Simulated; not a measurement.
# In2Au (Fm-3m): further runs, part 2 of 2

Earlier steps stand in the parts before.

**3. Band structure, revPBE**

Contents of input.yaml:

```yaml
crystal:
  lattice:
    - [0.0, 3.251, 3.251]
    - [3.251, 0.0, 3.251]
    - [3.251, 3.251, 0.0]
  atoms:
    - { symbol: Au, position: [0.0, 0.0, 0.0] }
    - { symbol: In, position: [0.75, 0.75, 0.75] }
    - { symbol: In, position: [0.25, 0.25, 0.25] }
hamiltonian:
  xc: revpbe
  pseudopotentials: { kind: paw }
kpoints:
  mp_grid: { grid: [7, 7, 7] }
  band_path:
    path:
      - [[0.0, 0.0, 0.0], [0.5, 0.0, 0.5], [0.5, 0.25, 0.75], [0.375, 0.375, 0.75], [0.0, 0.0, 0.0], [0.5, 0.5, 0.5], [0.625, 0.25, 0.625], [0.5, 0.25, 0.75], [0.5, 0.5, 0.5], [0.375, 0.375, 0.75]]
      - [[0.625, 0.25, 0.625], [0.5, 0.0, 0.5]]
    npoints: 14
scf:
  occupations: { method: fermi_dirac, width: 0.05 }
  n_extra_bands: 7
output:
  forces: true
  stress: true
  eigenvalues: true
  fatbands: true
  write_density: true
  write_potential: true
  elf: true
  volumetric_format: npy
```

Potentials or basis: built-in PAW.

Started as:

```
$ dft run input.yaml --threads 2 --pin off --max-ram 5632MiB --backend cpu --events-out ev --progress --plain --runs-dir out
```

Log:

```text
Warning: RAYON_NUM_THREADS=2 ignored (pool sized by the plan → 2); use --threads N
scf.n_extra_bands = 7 over 23 filled bands (N_el = 45.0): the run solves 30 bands
Engine: dft, x86_64-unknown-linux-gnu
Pseudopotentials: kind: paw
Pseudopotential: Au, paw, valence charge 19, recommended cutoff 420 eV (normal), Au.paw
Pseudopotential: In, paw, valence charge 13, recommended cutoff 420 eV (normal), In.paw
Functional definition: revPBE
  parameter kappa = 1.245
  parameter beta = 0.06672455060314922
  exchange = pbe_x(kappa = kappa, mu = beta*pi^2/3)
  correlation = pbe_c(beta = beta)
Crystal: 3 atoms, lattice volume = 68.720 Å³
Basis set: ecut = 420 eV, 1363 PW (Γ), exchange–correlation on 64×64×64 points (8 copies of the dense FFT grid, shifted against one another)
Bands: 30, of which v1, the nominal top of the filled ones, is band 23 counted from 1 (22 counted from 0)
Symmetry: 48 space group operations
Space group: Fm-3m (ITA 225), of the structure as read, at distance tolerance 4.1e-5 Å
k-points: 20 of 343
Non-local potential: Au, projectors of the file, l = 0: 3, l = 1: 2, l = 2: 2, l = 3: 1
Non-local potential: In, projectors of the file, l = 0: 2, l = 1: 2, l = 2: 2, l = 3: 2
PAW form: soft (Blöchl's): semilocal exchange-correlation on the pseudo side does not see the compensation charge
[... 25 lines left out ...]
  E_band       = -345.538800
  E_kinetic    = 1091.866135
  E_local      = -4663.309665  (includes V_loc(G=0)·N_el)
  E_nonlocal   = 804.212886
  E_hartree    = 1931.449906
  E_xc         = -661.577792
  E_vxc        = -476.072042  (∫ρ·V_xc dr)
  E_paw        = -18036.343624  (= ΣΔE_a)
  E_vpaw       = -965.142400  (= ΣTr[D̂ρ^β])
  E_aug_tail   = 0.001496  (compensation charges beyond the density's cutoff)
  E_ewald      = -4833.981188
  E_core_change = 0.062468  (= ΣΔE_core)
  E_smearing   = -0.013664  (= −TS)
  E_closure    = 0.000000  (closes the sum)
  Σ components = -24367.633041   (vs F -24367.633041, Δ=0.00e0)
--- Forces (eV/Å), atoms counted from 1 ---
  atom   1  Au    -0.00000000    -0.00000000    -0.00000000
  atom   2  In     0.00000000    -0.00000000     0.00000000
  atom   3  In    -0.00000000     0.00000000    -0.00000000
  max |Σ_I F_I| component: 1.85e-17 eV/Å
--- Stress (GPa, compression-positive) ---
        7.695332      -0.000000       0.000000
       -0.000000       7.695332      -0.000000
        0.000000       0.000000       7.695332
  P = ⅓ Tr σ = 7.6953 GPa (76.953 kbar)
--- Band table (eV; the first three rows and the last of 20) ---
  k-point 0: bands = ["-93.3453", "-44.7849", "-44.7849", "-44.7849", "-1.8828", "-1.8828", "-1.7298", "-1.7298", "-1.7298", "-1.4541", "-1.4541", "-1.4541", "-1.2541", "-1.2541", "3.0819", "7.4178", "7.4178", "7.4178", "8.2701", "8.2701", "13.4774", "16.1994", "16.1994", "16.1994", "16.8426", "16.8426", "16.8426", "17.3386", "18.6899", "18.6899"]
  k-point 1: bands = ["-93.3453", "-44.7849", "-44.7849", "-44.7849", "-1.8526", "-1.8526", "-1.7294", "-1.7155", "-1.7155", "-1.4664", "-1.4664", "-1.4598", "-1.2874", "-1.2874", "3.3264", "7.2622", "7.4832", "7.4832", "8.2455", "8.2455", "12.7972", "14.5818", "15.3910", "15.3910", "17.0236", "17.3438", "17.3438", "18.1672", "18.8951", "18.8951"]
  k-point 2: bands = ["-93.3453", "-44.7850", "-44.7849", "-44.7849", "-1.7681", "-1.7681", "-1.7119", "-1.6756", "-1.6756", "-1.5022", "-1.5022", "-1.4914", "-1.3783", "-1.3783", "4.0234", "6.9464", "7.6126", "7.6126", "8.2205", "8.2205", "10.5252", "14.5289", "14.5289", "14.5930", "16.6101", "17.0866", "17.0866", "19.0507", "20.1676", "20.1676"]
  k-point 19: bands = ["-93.3453", "-44.7851", "-44.7850", "-44.7849", "-1.7368", "-1.7325", "-1.7229", "-1.6529", "-1.5812", "-1.5715", "-1.5386", "-1.4816", "-1.4468", "-1.4058", "6.3929", "6.6680", "7.5651", "7.8468", "8.0700", "8.3888", "9.0404", "9.4558", "11.3666", "15.6485", "17.6225", "18.2111", "19.4899", "21.1915", "22.6918", "23.3877"]
```

rho_z.tsv:

```text
# z_ang	rho[e/angstrom^3]
# format = dft-planar-average/11
# lattice	0.000000000	3.251000000	3.251000000
# lattice	3.251000000	0.000000000	3.251000000
# lattice	3.251000000	3.251000000	0.000000000
# sites	3
# site	79	0.000000000	0.000000000	0.000000000
# site	49	4.876500000	4.876500000	4.876500000
# site	49	1.625500000	1.625500000	1.625500000
0.000000	1.085990e0
0.143675	1.062039e0
0.287351	1.000631e0
0.431026	9.249359e-1
0.574701	8.589670e-1
0.718376	8.174336e-1
[... 24 lines left out ...]
4.310258	1.000631e0
4.453933	1.062039e0
```

Run time: 6 s. Hardware: 2 threads of Intel Xeon Platinum 8259CL at 2.50GHz (Skylake/Cascade Lake), shared host; peak memory 0.47 GiB.

Results:

```
Free energy            : -24367.6330 eV
Pressure               : 7.7 GPa
Band gap on the k mesh : none (metal or under the smearing width)
```

Levels at the corners of the path, in eV from the Fermi level:
| point | band 21 | band 22 | band 23 | band 24 | band 25 | band 26 |
| --- | --- | --- | --- | --- | --- | --- |
| Γ | 0.33 | 3.05 | 3.05 | 3.05 | 3.69 | 3.69 |
| X | -4.34 | -1.96 | -1.96 | -0.28 | 2.40 | 9.02 |
| W | -3.98 | -3.98 | -2.19 | 3.62 | 3.62 | 5.02 |
| K | -4.40 | -3.42 | -1.21 | 1.04 | 4.38 | 6.62 |
| Γ | 0.33 | 3.05 | 3.05 | 3.05 | 3.69 | 3.69 |
| L | -4.76 | 0.80 | 0.80 | 1.75 | 2.79 | 3.59 |
| U | -4.40 | -3.42 | -1.21 | 1.04 | 4.38 | 6.62 |
| W | -3.98 | -3.98 | -2.19 | 3.62 | 3.62 | 5.02 |
| L | -4.76 | 0.80 | 0.80 | 1.75 | 2.79 | 3.59 |
| K | -4.40 | -3.42 | -1.21 | 1.04 | 4.38 | 6.62 |
| U | -4.40 | -3.42 | -1.21 | 1.04 | 4.38 | 6.62 |
| X | -4.34 | -1.96 | -1.96 | -0.28 | 2.40 | 9.02 |

Caveat: spin-orbit coupling is left out, which moves the levels of the heavy elements; the PAW data sets come from PBE, with cores solved anew for the run's functional, which leaves a small shift of forces and pressure.

**4. Band structure, BLYP**

Edit input.yaml of step 3 so:

```diff
@@ -10,3 +10,3 @@
 hamiltonian:
-  xc: revpbe
+  xc: blyp
   pseudopotentials: { kind: paw }
@@ -26,6 +26,2 @@
   eigenvalues: true
-  fatbands: true
-  write_density: true
-  write_potential: true
-  elf: true
-  volumetric_format: npy
+  fatbands: false
```

Started as:

```
$ dft run input.yaml --threads 2 --pin off --max-ram 5632MiB --backend cpu --events-out ev --progress --plain --runs-dir out
```

Wall time 4.4 s (2 threads of Intel Xeon Platinum 8259CL at 2.50GHz (Skylake/Cascade Lake), shared host); peak memory 0.45 GiB.

The run converged. Its results:

```yaml
Free_energy: -24404.0811 eV
Pressure: 12.3 GPa
Band_gap_on_the_k_mesh: none (metal or under the smearing width)
```

Levels at the corners of the path, in eV from the Fermi level:
```
point  band 21  band 22  band 23  band 24  band 25  band 26
    Γ     0.01     3.08     3.08     3.08     3.78     3.78
    X    -4.32    -1.86    -1.86    -0.42     2.58     8.88
    W    -3.97    -3.97    -2.09     3.58     3.58     5.05
    K    -4.39    -3.38    -1.12     1.01     4.48     6.51
    Γ     0.01     3.08     3.08     3.08     3.78     3.78
    L    -4.73     0.88     0.88     1.57     2.80     3.66
    U    -4.39    -3.38    -1.12     1.01     4.48     6.51
    W    -3.97    -3.97    -2.09     3.58     3.58     5.05
    L    -4.73     0.88     0.88     1.57     2.80     3.66
    K    -4.39    -3.38    -1.12     1.01     4.48     6.51
    U    -4.39    -3.38    -1.12     1.01     4.48     6.51
    X    -4.32    -1.86    -1.86    -0.42     2.58     8.88
```

Caveat: spin-orbit coupling is left out, which moves the levels of the heavy elements; the PAW data sets come from PBE, with cores solved anew for the run's functional, which leaves a small shift of forces and pressure.

**5. Summary**

```csv
level,k mesh,points for each segment of the path,mesh quality,gap on the mesh (eV),pressure (GPa)
HSE06,4 × 4 × 4,4,coarse,none,3.1
revPBE,7 × 7 × 7,14,not flagged,none,7.7
BLYP,7 × 7 × 7,14,not flagged,none,12.3
```

Alike in all rows: task band structure; potentials or basis built-in PAW; no spin polarisation; cell as given; cutoff (eV) 420; smearing fermi-dirac 0.05 eV.

Caveats: some runs use coarse meshes; spin-orbit coupling is left out, which moves the levels of the heavy elements; the PAW data sets come from PBE, with cores solved anew for the run's functional, which leaves a small shift of forces and pressure; the thresholds are loose for stress (some runs).

Total energies depend on the potentials used, so only differences within one code and one set of settings carry meaning.
